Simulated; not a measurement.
## P–Ir: is P2Ir on the hull?

The calculation used an electronic-structure code, DFT PBE, scalar-relativistic, plane waves, PAW. All cells share a 420 eV cutoff and Γ-centred k meshes spaced at most about 0.3 Å⁻¹ (about 0.25 or finer for metals, 2π included). No spin polarisation.

Formation energies are uncorrected and refer to the elements' standard structures at the same level. The references include black phosphorus.

These are static total energies at zero pressure. Spin–orbit coupling, which can matter for Ir, is left out. The reference form of P is held partly by dispersion forces, which this level lacks.

The table holds the lowest structure computed at each composition within 0.1 eV/atom of the hull, and the phase in question; other known phases may be missing.

```tsv
phase	form	source	x(Ir)	ΔE_f (eV/atom)
P	element	-	0.0000	-0.001
P3Ir	Im-3	Materials Project	0.2500	-0.681
P2Ir	P2_1/c	Materials Project	0.3333	?
PIr2	fluorite type, Fm-3m	COD	0.6667	-0.400
Ir	element	-	1.0000	0.000
```

The lowest database cell of P (-0.001) lies slightly below the reference, hence the non-zero entry.

Question: Below what formation energy would P2Ir be stable against the other rows?

Answer: The lowest mixture at x = 0.3333 joins P3Ir (x = 0.2500) and PIr2 (x = 0.6667). The lever rule gives a share t = (0.3333 − 0.2500)/(0.6667 − 0.2500) = 0.200 of the atoms in PIr2, so the tie line stands at -0.681 + 0.200 × (-0.400 − (-0.681)) = -0.625 eV/atom.

Question: What does the calculation give, and what follows?

Answer: The cell (P2_1/c; a = 5.793 Å, b = 5.833 Å, c = 5.898 Å, β = 111.3°) has -0.748 eV/atom, 123 meV/atom below the line. So it is stable against the phases computed.
